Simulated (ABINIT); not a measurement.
A run of ABINIT 10.8.3 (patched build):

File run.abi:

```
ndtset 2

pp_dirpath "./"
pseudos "Pb.GGA_PBE-JTH.xml, O.GGA_PBE-JTH.xml"

acell 7.5400072373 7.5400072373 9.4675278844
rprim
     1.0000000000     0.0000000000     0.0000000000
     0.0000000000     1.0000000000     0.0000000000
     0.0000000000     0.0000000000     1.0000000000
ntypat 2
znucl 82 8
natom 4
typat 1 1 2 2
xred
     0.5000000000     0.0000000000     0.7600000000
     0.0000000000     0.5000000000     0.2400000000
     0.5000000000     0.5000000000     0.0000000000
     0.0000000000     0.0000000000     0.0000000000

ecut 23.0
pawecutdg 45.0
pawxcdev 0

ixc 11

occopt 3
tsmear 0.05 eV

nstep 100

iomode 3
prtwf 0
prteig 0
prtebands 0
enunit 1
prtden1 1

kptopt1 1
ngkpt1 5 5 4
nshiftk1 1
shiftk1 0.0 0.0 0.0
nband1 24
tolvrs1 1.0e-9

iscf2 -2
getden2 1
nband2 30
nbdbuf2 4
tolwfr2 1.0e-11
kptopt2 -7
ndivsm2 6
prteig2 1
prtvol2 -3
kptbounds2
     0.0000000000     0.0000000000     0.0000000000
     0.0000000000     0.5000000000     0.0000000000
     0.5000000000     0.5000000000     0.0000000000
     0.0000000000     0.0000000000     0.0000000000
     0.0000000000     0.0000000000     0.5000000000
     0.0000000000     0.5000000000     0.5000000000
     0.5000000000     0.5000000000     0.5000000000
     0.0000000000     0.0000000000     0.5000000000
```

Potentials or basis: JTH PAW PBE v2.0.

Launch:

```bash
$ abinit run.abi > log 2>&1
```

Hardware: 1 thread of Arm Neoverse V2, with other jobs on the host.

Q: Estimate the wall time of this run.

A: Run time: 4.2 min on 1 thread of Arm Neoverse V2, on a shared host, peak memory 0.19 GiB. Counts: scf iterations 33, mpi ranks 1, k points 18, bands 24, plane waves 2868.
